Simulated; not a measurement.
Geometry optimisation: input, command and trajectory.

```yaml
crystal:
  lattice:
    - [0.0, 3.991715023, 3.991715023]
    - [3.991715023, 0.0, 3.991715023]
    - [3.991715023, 3.991715023, 0.0]
  atoms:
    - { symbol: K, position: [0.75, 0.75, 0.75] }
    - { symbol: K, position: [0.25, 0.25, 0.25] }
    - { symbol: Li, position: [0.5, 0.5, 0.5] }
    - { symbol: Al, position: [0.0, 0.0, 0.0] }
    - { symbol: H, position: [0.7728242755, 0.2271757245, 0.2271757245] }
    - { symbol: H, position: [0.7728242755, 0.2271757245, 0.7728242755] }
    - { symbol: H, position: [0.2271757245, 0.7728242755, 0.7728242755] }
    - { symbol: H, position: [0.2271757245, 0.7728242755, 0.2271757245] }
    - { symbol: H, position: [0.2271757245, 0.2271757245, 0.7728242755] }
    - { symbol: H, position: [0.7728242755, 0.7728242755, 0.2271757245] }
basis:
  ecutwfc: 420
kpoints:
  mp_grid: { grid: [6, 6, 6] }
hamiltonian:
  xc: pbe
scf:
  occupations: { method: gaussian, width: 0.02 }
output:
  forces: true
  stress: true
  eigenvalues: true
  write_density: true
  write_potential: true
  elf: true
  volumetric_format: npy
relax:
  adjacent_minimum: "off"
  f_tol: 0.01
  max_steps: 30
```

```bash
dft run input.yaml --threads 2 --pin off --max-ram 5120MiB --backend cpu --events-out ev --progress --plain --runs-dir out
```

Level of theory: DFT PBE, scalar-relativistic, plane waves, PAW.

The volume is held at 1.06 times that of the relaxed cell.

Of 3 frames 3 are shown, positions in Å and forces in eV/Å; the SCF threshold varies from step to step.

```xyz
10
Lattice="0.0000 3.9917 3.9917 3.9917 0.0000 3.9917 3.9917 3.9917 0.0000" Properties=species:S:1:pos:R:3:forces:R:3 pbc="T T T" step=1 free_energy_over_end_meV_per_atom=0.26
K     5.9876    5.9876    5.9876    0.0000    0.0000    0.0000
K     1.9959    1.9959    1.9959    0.0000    0.0000    0.0000
Li    3.9917    3.9917    3.9917    0.0000    0.0000    0.0000
Al    0.0000    0.0000    0.0000    0.0000    0.0000    0.0000
H     1.8136    3.9917    3.9917   -0.0789    0.0000    0.0000
H     3.9917    6.1698    3.9917    0.0000    0.0789    0.0000
H     6.1698    3.9917    3.9917    0.0789    0.0000    0.0000
H     3.9917    1.8136    3.9917    0.0000   -0.0789    0.0000
H     3.9917    3.9917    1.8136    0.0000    0.0000   -0.0789
H     3.9917    3.9917    6.1698    0.0000    0.0000    0.0789
10
Lattice="0.0000 3.9917 3.9917 3.9917 0.0000 3.9917 3.9917 3.9917 0.0000" Properties=species:S:1:pos:R:3:forces:R:3 pbc="T T T" step=2 free_energy_over_end_meV_per_atom=0.01
K     5.9876    5.9876    5.9876    0.0000    0.0000    0.0000
K     1.9959    1.9959    1.9959    0.0000    0.0000    0.0000
Li    3.9917    3.9917    3.9917    0.0000    0.0000    0.0000
Al    0.0000    0.0000    0.0000    0.0000    0.0000    0.0000
H     1.8002    3.9917    3.9917    0.0189    0.0000    0.0000
H     3.9917    6.1832    3.9917    0.0000   -0.0189    0.0000
H     6.1832    3.9917    3.9917   -0.0189    0.0000    0.0000
H     3.9917    1.8002    3.9917    0.0000    0.0189    0.0000
H     3.9917    3.9917    1.8002    0.0000    0.0000    0.0189
H     3.9917    3.9917    6.1832    0.0000    0.0000   -0.0189
10
Lattice="0.0000 3.9917 3.9917 3.9917 0.0000 3.9917 3.9917 3.9917 0.0000" Properties=species:S:1:pos:R:3:forces:R:3 pbc="T T T" step=3 free_energy_over_end_meV_per_atom=0.00
K     5.9876    5.9876    5.9876    0.0000    0.0000    0.0000
K     1.9959    1.9959    1.9959    0.0000    0.0000    0.0000
Li    3.9917    3.9917    3.9917    0.0000    0.0000    0.0000
Al    0.0000    0.0000    0.0000    0.0000    0.0000    0.0000
H     1.8027    3.9917    3.9917    0.0002    0.0000    0.0000
H     3.9917    6.1807    3.9917    0.0000   -0.0002    0.0000
H     6.1807    3.9917    3.9917   -0.0002    0.0000    0.0000
H     3.9917    1.8027    3.9917    0.0000    0.0002    0.0000
H     3.9917    3.9917    1.8027    0.0000    0.0000    0.0002
H     3.9917    3.9917    6.1807    0.0000    0.0000   -0.0002
```

The run took 4 s on 2 threads of Arm Neoverse V2 (shared host), peak memory 0.4 GiB.